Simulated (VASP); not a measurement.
FeHO2, 8 atoms in the cell. It takes space group Pmn2_1 (No. 31, orthorhombic). Conventional cell: a = 2.994 Å, b = 4.432 Å, c = 4.937 Å, α = 90.00°, β = 90.00°, γ = 90.00°. Fe (site symmetry m) is surrounded by 6 O at 1.91 to 2.14 Å. Around O (site symmetry m) lie 1 H at 1.43 Å. O (site symmetry m) is surrounded by 1 H at 1.11 Å. H (site symmetry m) has 1 O at 1.11 Å as nearest neighbours. Measurements of this composition are mostly on another form, of space group No. 62.

```yaml
Program: VASP 6.6.1
Task: single point
Functional: PBE
Potentials_or_basis: VASP PAW PBE potentials, release 64 (Fe, O, H)
Cutoff: 520 eV
k_mesh: 7 × 5 × 4
Occupations: gaussian, width 0.05 eV
Spin: collinear spin, typed start
Starting_moments: "[4.0, -4.0, 0.0, 0.0, 0.0, 0.0, 0.0, 0.0] μB"
Dipole_correction: no
Further_INCAR_settings: ALGO = Normal; EDIFF = 1e-07; NBANDS = 35
```

Potentials or basis: VASP PAW PBE potentials, release 64 (Fe, O, H).

The run is started by

```sh
$ cat potpaw_PBE.64/Fe/POTCAR potpaw_PBE.64/O/POTCAR potpaw_PBE.64/H/POTCAR > POTCAR
$ mpirun -np 1 vasp_std > vasp.out
```

Hardware: 1 thread of Intel(R) Xeon(R) Platinum 8488C (Sapphire Rapids) (shared host).

Problem. Estimate the wall time of this run.

Solution. Wall time 2.4 min on 1 thread of Intel(R) Xeon(R) Platinum 8488C (Sapphire Rapids), on a shared host, peak memory 0.27 GiB. Counts: scf iterations 20, k points 36.
